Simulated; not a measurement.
# CaSnO3 (Megawite): relaxation and properties

The task, for CaSnO3 (Megawite): find the equilibrium cell and compute bands, density of states and charges.

Method: DFT PBE, scalar-relativistic, plane waves, PAW.

### Step 1. The starting structure

It takes space group Pnma (No. 62, orthorhombic). The conventional cell has a = 5.681 Å, b = 7.906 Å, c = 5.532 Å, α = 90.00°, β = 90.00°, γ = 90.00°. Ca (site symmetry m) has 6 O at 2.34 to 2.64 Å as nearest neighbours. Sn (site symmetry -1) is surrounded by 6 O at 2.06 Å. O (site symmetry m) has 2 Sn at 2.06 Å and 2 Ca at 2.34 to 2.41 Å as nearest neighbours. O (site symmetry 1) is surrounded by 2 Sn at 2.06 Å and 2 Ca at 2.36 to 2.64 Å.

Structure file:

```xyz
20
Lattice="5.6810 0.0000 0.0000 0.0000 7.9060 0.0000 0.0000 0.0000 5.5320" Properties=species:S:1:pos:R:3 pbc="T T T"
Ca    0.2892    1.9765    5.4595
Ca    5.3918    5.9295    0.0725
Ca    2.5513    5.9295    2.6935
Ca    3.1297    1.9765    2.8385
Sn    2.8405    0.0000    0.0000
Sn    2.8405    3.9530    0.0000
Sn    0.0000    0.0000    2.7660
Sn    0.0000    3.9530    2.7660
O     2.6218    1.9765    0.5499
O     3.0592    5.9295    4.9821
O     0.2187    5.9295    3.3159
O     5.4623    1.9765    2.2161
O     1.6935    0.4064    3.8680
O     3.9875    4.3594    1.6640
O     1.1470    7.4996    1.1020
O     4.5340    3.5466    4.4300
O     3.9875    7.4996    1.6640
O     1.6935    3.5466    3.8680
O     4.5340    0.4064    4.4300
O     1.1470    4.3594    1.1020
```

The structure comes from the Crystallography Open Database.

### Step 2. A first look at the start

input.yaml

```yaml
crystal:
  lattice:
    - [5.681, 0.0, 0.0]
    - [0.0, 7.906, 0.0]
    - [0.0, 0.0, 5.532]
  atoms:
    - { symbol: Ca, position: [0.0509, 0.25, 0.9869] }
    - { symbol: Ca, position: [0.9491, 0.75, 0.0131] }
    - { symbol: Ca, position: [0.4491, 0.75, 0.4869] }
    - { symbol: Ca, position: [0.5509, 0.25, 0.5131] }
    - { symbol: Sn, position: [0.5, 0.0, 0.0] }
    - { symbol: Sn, position: [0.5, 0.5, 0.0] }
    - { symbol: Sn, position: [0.0, 0.0, 0.5] }
    - { symbol: Sn, position: [0.0, 0.5, 0.5] }
    - { symbol: O, position: [0.4615, 0.25, 0.0994] }
    - { symbol: O, position: [0.5385, 0.75, 0.9006] }
    - { symbol: O, position: [0.0385, 0.75, 0.5994] }
    - { symbol: O, position: [0.9615, 0.25, 0.4006] }
    - { symbol: O, position: [0.2981, 0.0514, 0.6992] }
    - { symbol: O, position: [0.7019, 0.5514, 0.3008] }
    - { symbol: O, position: [0.2019, 0.9486, 0.1992] }
    - { symbol: O, position: [0.7981, 0.4486, 0.8008] }
    - { symbol: O, position: [0.7019, 0.9486, 0.3008] }
    - { symbol: O, position: [0.2981, 0.4486, 0.6992] }
    - { symbol: O, position: [0.7981, 0.0514, 0.8008] }
    - { symbol: O, position: [0.2019, 0.5514, 0.1992] }
basis:
  ecutwfc: 420
kpoints:
  mp_grid: { grid: [4, 2, 4] }
hamiltonian:
  xc: pbe
scf:
  occupations: { method: gaussian, width: 0.1 }
output:
  forces: true
  stress: true
  eigenvalues: true
```

The run is started by

```
dft run input.yaml --threads 8 --pin off --max-ram 22528MiB --backend cpu --events-out ev --progress --plain --runs-dir out
```

What it wrote:

```text
Warning: RAYON_NUM_THREADS=8 ignored (pool sized by the plan → 8); use --threads N
Engine: dft, aarch64-unknown-linux-gnu
Pseudopotentials: kind: paw
Pseudopotential: Ca, paw, valence charge 10, recommended cutoff 420 eV (normal), Ca.paw
Pseudopotential: Sn, paw, valence charge 14, recommended cutoff 420 eV (normal), Sn.paw
Pseudopotential: O, paw, valence charge 6, recommended cutoff 420 eV (normal), O.paw
Functional definition: PBE
  parameter kappa = 0.804
  parameter beta = 0.06672455060314922
  exchange = pbe_x(kappa = kappa, mu = beta*pi^2/3)
  correlation = pbe_c(beta = beta)
Crystal: 20 atoms, lattice volume = 248.464 Å³
Basis set: ecut = 420 eV, 4871 PW (Γ), exchange–correlation on 80×108×80 points (8 copies of the dense FFT grid, shifted against one another)
Bands: 104, of which v1, the nominal top of the filled ones, is band 84 counted from 1 (83 counted from 0)
Symmetry: 8 space group operations
Space group: Pnma (ITA 62), of the structure as read, at distance tolerance 6.3e-5 Å
k-points: 18 of 32
Non-local potential: Ca, projectors of the file, l = 0: 3, l = 1: 2, l = 2: 2
Non-local potential: Sn, projectors of the file, l = 0: 2, l = 1: 2, l = 2: 2, l = 3: 2
Non-local potential: O, projectors of the file, l = 0: 2, l = 1: 2, l = 2: 1
PAW form: soft (Blöchl's): semilocal exchange-correlation on the pseudo side does not see the compensation charge
PAW one-centre angular grid: Ca, 110 points (default); XC on 64 Gauss nodes
PAW one-centre angular grid: Sn, 590 points (default); XC on 64 Gauss nodes
PAW one-centre angular grid: O, 110 points (default); XC on 64 Gauss nodes
Initial density: superposition of atomic densities (neutral atoms: chi_scale 0, normalization atom), corrected by the library's trained network
Initial wavefunctions: pseudopotential atomic-orbital guess
Functional: x = pbe(κ = 0.804, μ = 0.2195149727645171), c = pbe(β = 0.06672455060314922)
SCF iter   1: F=—  HF=-38188.187348 eV  |F-HF|=—  |Δ(HF+E_count)|=         —  Δρ=1.13e-3  dr2=1.31e-3  ethr=1.77e-3  ⟨swp⟩=8.6  Hψ=8887  notcnv=0  defer=39
preconditioner: auto → Resta (q_TF=auto, 2.556 Å⁻¹)  ε∞=3.7  [insulator: Δε(μ)=2.638 eV  Ē_g=18.208 eV  σ=0.100 eV  W_gap=1.00  n_scr=66 (ndim 8)  ℏωp=29.8 eV  f_vac=0.004  D(μ)=0.00/eV (n_scr^D=0)  ε∞_Penn≈3.7]
SCF iter   2: F=—  HF=-38188.193175 eV  |F-HF|=—  |Δ(HF+E_count)|=   5.83e-3  Δρ=6.34e-4  dr2=4.58e-4  ethr=7.80e-7  ⟨swp⟩=3.1  Hψ=4174  notcnv=0  defer=59
SCF iter   3: F=—  HF=-38188.194009 eV  |F-HF|=—  |Δ(HF+E_count)|=   8.33e-4  Δρ=2.35e-4  dr2=1.00e-4  ethr=2.73e-7  ⟨swp⟩=2.0  Hψ=2864  notcnv=0  defer=13
automatic band count: iteration 3 solves 97 bands in place of 104: the levels show a gap, and the empty bands left out lie too high to hold charge; the band table lists the bands solved (type scf.n_extra_bands for more)
SCF iter   4: F=—  HF=-38188.194027 eV  |F-HF|=—  |Δ(HF+E_count)|=   1.84e-5  Δρ=6.79e-5  dr2=8.47e-6  ethr=5.97e-8  ⟨swp⟩=2.0  Hψ=2430  notcnv=0  defer=13
SCF iter   5: F=—  HF=-38188.193855 eV  |F-HF|=—  |Δ(HF+E_count)|=   1.72e-4  Δρ=3.36e-5  dr2=2.35e-6  ethr=5.04e-9  ⟨swp⟩=2.0  Hψ=3037  notcnv=0  defer=13
SCF iter   6: F=—  HF=-38188.193856 eV  |F-HF|=—  |Δ(HF+E_count)|=   1.23e-6  Δρ=1.84e-5  dr2=6.74e-7  ethr=1.40e-9  ⟨swp⟩=2.1  Hψ=2476  notcnv=0  defer=13
SCF iter   7: F=-38188.193856 eV  HF=-38188.193856 eV  |F-HF|=3.23e-8  |Δ(HF+E_count)|=   1.89e-8  Δρ=4.10e-6  dr2=4.79e-8  ethr=5.95e-11  ⟨swp⟩=10.5  Hψ=8272  notcnv=0
SCF 1 converged in 7 iterations: F = -38188.193856 eV  dr2 = 4.79e-8
SCF converged after 7 iterations
Free energy (F): -38188.193856 eV
Harris-Foulkes:  -38188.193856 eV  (|F-HF|=3.23e-8)
Internal energy: -38188.193856 eV  (E = F + TS)
E sigma→0 (E₀):  -38188.193856 eV
Fermi energy:    10.054820 eV
--- Per-component energies (eV) ---
  E_band       = -587.754664
  E_kinetic    = 3992.118681
  E_local      = -9186.632756  (includes V_loc(G=0)·N_el)
  E_nonlocal   = 714.332659
  E_hartree    = 4138.610474
  E_xc         = -2963.937772
  E_vxc        = -2202.620455  (∫ρ·V_xc dr)
  E_paw        = -21924.616946  (= ΣΔE_a)
  E_vpaw       = -2182.189767  (= ΣTr[D̂ρ^β])
  E_aug_tail   = 0.029517  (compensation charges beyond the density's cutoff)
  E_ewald      = -12958.097713
  E_smearing   = -0.000000  (= −TS)
  E_closure    = 0.000000  (closes the sum)
  Σ components = -38188.193856   (vs F -38188.193856, Δ=0.00e0)
--- Forces (eV/Å), atoms counted from 1 ---
  atom   1  Ca    -0.02644812    -0.00000000     0.02314729
  atom   2  Ca     0.02644812     0.00000000    -0.02314729
  atom   3  Ca     0.02644812     0.00000000     0.02314729
  atom   4  Ca    -0.02644812     0.00000000    -0.02314729
  atom   5  Sn    -0.00000000     0.00000000     0.00000000
  atom   6  Sn     0.00000000     0.00000000     0.00000000
  atom   7  Sn    -0.00000000     0.00000000     0.00000000
  atom   8  Sn     0.00000000     0.00000000     0.00000000
  atom   9  O     -0.04714054     0.00000000     0.25915447
  atom  10  O      0.04714054     0.00000000    -0.25915447
  atom  11  O      0.04714054    -0.00000000     0.25915447
  atom  12  O     -0.04714054    -0.00000000    -0.25915447
  atom  13  O      0.11693875     0.23571878    -0.14904811
  atom  14  O     -0.11693875     0.23571878     0.14904811
  atom  15  O     -0.11693875    -0.23571878    -0.14904811
  atom  16  O      0.11693875    -0.23571878     0.14904811
  atom  17  O     -0.11693875    -0.23571878     0.14904811
  atom  18  O      0.11693875    -0.23571878    -0.14904811
  atom  19  O      0.11693875     0.23571878     0.14904811
  atom  20  O     -0.11693875     0.23571878    -0.14904811
  max |Σ_I F_I| component: 6.94e-17 eV/Å
--- Stress (GPa, compression-positive) ---
        5.524811       0.000000       0.000000
        0.000000       5.476623       0.000000
        0.000000       0.000000       5.410868
  P = ⅓ Tr σ = 5.4708 GPa (54.708 kbar)
--- Band table (eV; the first three rows and the last of 18) ---
  k-point 0: bands = ["-28.8344", "-28.8289", "-28.8211", "-28.8165", "-11.5009", "-11.4721", "-11.4413", "-11.3267", "-11.1827", "-10.8047", "-10.8007", "-10.8006", "-10.6554", "-10.6495", "-10.6490", "-10.6143", "-10.6124", "-10.5942", "-10.5883", "-10.5826", "-10.5743", "-10.5591", "-10.5544", "-10.5516", "-10.2341", "-10.2247", "-10.1528", "-9.9658", "-9.9474", "-9.9272", "-9.9264", "-9.9046", "-9.8909", "-9.8717", "-9.8392", "-9.8304", "-8.8767", "-7.5858", "-7.4297", "-7.4141", "-7.3406", "-7.3400", "-7.1555", "-7.0880", "-6.7988", "-5.7007", "-5.6482", "-5.6195", "0.6744", "2.3964", "4.1793", "4.2062", "4.4279", "4.5095", "4.5140", "4.7495", "5.1576", "5.9247", "6.4249", "6.5127", "6.5747", "6.5984", "6.6214", "7.2495", "7.3028", "7.4668", "7.7585", "7.7971", "7.8666", "7.9266", "7.9751", "7.9893", "8.0191", "8.0248", "8.2180", "8.2885", "8.3172", "8.3621", "8.3922", "8.4305", "8.4737", "8.4974", "8.5239", "8.6271", "11.3729", "13.9657", "15.1217", "15.1444", "15.2771", "15.6356", "15.6620", "15.6905", "16.1586", "16.3005", "16.4265", "16.5608", "16.5652"]
  k-point 1: bands = ["-28.8325", "-28.8273", "-28.8227", "-28.8182", "-11.4635", "-11.4076", "-11.3652", "-11.3341", "-11.1218", "-10.9487", "-10.9161", "-10.8498", "-10.6435", "-10.6419", "-10.6344", "-10.6182", "-10.6118", "-10.5917", "-10.5915", "-10.5824", "-10.5798", "-10.5679", "-10.5642", "-10.5579", "-10.2168", "-10.1643", "-10.1429", "-10.0502", "-10.0032", "-9.9874", "-9.9547", "-9.9208", "-9.8964", "-9.8805", "-9.8694", "-9.8394", "-8.6016", "-7.6207", "-7.4348", "-7.3667", "-7.3074", "-7.2867", "-7.1385", "-6.9705", "-6.4759", "-5.9305", "-5.9097", "-5.7289", "0.9846", "2.6034", "3.0059", "3.8223", "4.4802", "4.8314", "4.8508", "5.1603", "5.8798", "6.0880", "6.1711", "6.3086", "6.3973", "6.6533", "6.7393", "7.1960", "7.2823", "7.3397", "7.3526", "7.7680", "7.7888", "7.8566", "8.0066", "8.0306", "8.0397", "8.1075", "8.1436", "8.2434", "8.2446", "8.2471", "8.3564", "8.3754", "8.4833", "8.4947", "8.5715", "8.6112", "11.9740", "14.1970", "14.6476", "15.2590", "15.3847", "15.4710", "15.7432", "15.9075", "16.1661", "16.2372", "16.3037", "16.4393", "16.6124"]
  k-point 2: bands = ["-28.8281", "-28.8281", "-28.8222", "-28.8222", "-11.3931", "-11.3931", "-11.2014", "-11.2014", "-11.1611", "-11.1611", "-10.9796", "-10.9796", "-10.6320", "-10.6320", "-10.6106", "-10.6106", "-10.6070", "-10.6070", "-10.5872", "-10.5872", "-10.5833", "-10.5833", "-10.5665", "-10.5665", "-10.1697", "-10.1697", "-10.1029", "-10.1029", "-10.0889", "-10.0889", "-9.9544", "-9.9544", "-9.8753", "-9.8753", "-9.8738", "-9.8738", "-8.0665", "-8.0665", "-7.4116", "-7.4116", "-7.2806", "-7.2806", "-6.5230", "-6.5230", "-6.4640", "-6.4640", "-6.0425", "-6.0425", "1.8212", "1.8212", "3.1466", "3.1466", "4.6409", "4.6409", "5.5339", "5.5339", "6.1855", "6.1855", "6.1959", "6.1959", "6.6463", "6.6463", "6.8042", "6.8042", "6.8163", "6.8163", "7.6381", "7.6381", "7.6955", "7.6955", "7.8598", "7.8598", "8.0880", "8.0880", "8.1724", "8.1724", "8.3742", "8.3742", "8.4124", "8.4124", "8.4149", "8.4149", "8.6020", "8.6020", "13.2641", "13.2641", "14.9757", "14.9757", "15.6439", "15.6439", "15.8236", "15.8236", "15.9424", "15.9424", "16.1240", "16.1240", "16.6440"]
  k-point 17: bands = ["-28.8251", "-28.8251", "-28.8251", "-28.8251", "-11.3390", "-11.3390", "-11.3390", "-11.3390", "-11.0489", "-11.0489", "-11.0489", "-11.0489", "-10.6213", "-10.6213", "-10.6213", "-10.6213", "-10.5918", "-10.5918", "-10.5918", "-10.5918", "-10.5717", "-10.5717", "-10.5717", "-10.5717", "-10.1881", "-10.1881", "-10.1881", "-10.1881", "-10.0035", "-10.0035", "-10.0035", "-10.0035", "-9.8474", "-9.8474", "-9.8474", "-9.8474", "-7.4814", "-7.4814", "-7.4814", "-7.4814", "-7.2488", "-7.2488", "-7.2488", "-7.2488", "-6.1980", "-6.1980", "-6.1980", "-6.1980", "2.9200", "2.9200", "2.9200", "2.9200", "4.8090", "4.8090", "4.8090", "4.8090", "6.1416", "6.1416", "6.1416", "6.1416", "6.3809", "6.3809", "6.3809", "6.3809", "7.2814", "7.2814", "7.2814", "7.2814", "7.8234", "7.8234", "7.8234", "7.8234", "8.0459", "8.0459", "8.0459", "8.0459", "8.2044", "8.2044", "8.2044", "8.2044", "8.5610", "8.5610", "8.5610", "8.5610", "14.6842", "14.6842", "14.6842", "14.6842", "15.9649", "15.9649", "15.9649", "15.9649", "16.2467", "16.2467", "16.2467", "16.2467", "16.6270"]
```

Wall time 4 s (8 threads of Arm Neoverse V2, shared host); peak memory 1.5 GiB.

From the probe: pressure 5.5 GPa, largest force 0.30 eV/Å, gap on this mesh 2.64 eV. The gap decides the next run's mesh: 4×4×4 points and a smearing of 0.02 eV.

(Part 1 of 4 ends here.)
